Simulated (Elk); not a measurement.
Runs of Elk 11.2.3 (patched build) on Ga. The structure is tetragonal, space group I4/mmm (No. 139). The conventional cell has a = 2.769 Å, b = 2.769 Å, c = 4.622 Å, α = 90.00°, β = 90.00°, γ = 90.00°. Around Ga (site symmetry 4/mmm) lie 12 Ga at 2.77 to 3.03 Å. This isn't the form of Ga at room conditions, which is orthorhombic.

```csv
level,V0 of scaled cells (Å³/atom),B0 (GPa)
PBEsol,(c),62
PBEsol+D3,17.13,68
PBEsol+D4,16.96,72
PBEsol+D3(BJ),(a),(b)
```

Alike in all rows: task equation of state; potentials or basis APW+lo converged; no spin polarisation; cell as given; k mesh 13 × 13 × 13; smearing fermi-dirac 0.05 eV; rgkmax 10.

Question: Estimate the missing entries.

Answer: (a) 16.84; (b) 73; (c) 17.64.

Caveats: the cell was scaled at fixed shape and fractional positions, which overstates the stiffness of a crystal with free parameters, most of all of layers and chains.

Not every run made on this cell is shown here.

Cost: the PBEsol equation of state behind this took 3.8 min (wall time) on 4 threads of Arm Neoverse N1. The host was shared with other jobs, which can slow a run.
